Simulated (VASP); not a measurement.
# Li2HfN2: single point with PBE

Li2HfN2:

```
Li Hf N
1.0
     3.14839    0.00000    0.00000
    -1.57419    2.72658    0.00000
     0.00000    0.00000    5.27493
Li Hf N
2 1 2
Direct
  0.66667 0.33333 0.38279
  0.33333 0.66667 0.61721
  0.00000 0.00000 0.00000
  0.66667 0.33333 0.77938
  0.33333 0.66667 0.22062
```

The cell comes from a database or a generator and needn't be the stable form of this composition.

```
Program             : VASP 6.6.1
Task                : single point
Functional          : PBE
Potentials or basis : VASP PAW PBE potentials, release 64 (Li_sv, Hf_pv, N)
Cutoff              : 520 eV
k mesh              : 6 × 6 × 3
Occupations         : gaussian, width 0.01 eV
Spin                : no spin polarisation
```

| Property | Result |
| --- | --- |
| Largest force | 0.973 eV/Å |
| Band gap on the k mesh | 2.05 eV, indirect (least direct gap 2.95 eV) |

Forces on the atoms (eV/Å):
```
Li   0.000  0.000  0.163
Li   0.000  0.000 -0.163
Hf   0.000  0.000  0.000
N    0.000  0.000 -0.973
N    0.000  0.000  0.973
```

Levels at points of the mesh, in eV from the valence-band top:
```
           k point  band 9  band 10  band 11  band 12  band 13  band 14  band 15  band 16  band 17  band 18
(0.00, 0.00, 0.00)   -3.10    -3.10    -0.48     0.00     0.00     3.79     3.79     4.28     5.38     8.04
(0.50, 0.00, 0.00)   -3.35    -2.75    -2.67    -1.43    -1.24     2.21     6.23     6.84     7.46     9.06
```

Run time: 13 s on 1 thread of Intel(R) Xeon(R) 6975P-C (Granite Rapids) (shared host), peak memory 0.15 GiB.

Caveat: spin-orbit coupling is left out, which moves the levels of the heavy elements; an odd mesh through Γ misses points on the zone boundary, where band edges often lie. Expect the measured gap to be larger: semilocal functionals such as PBE lack the derivative discontinuity.
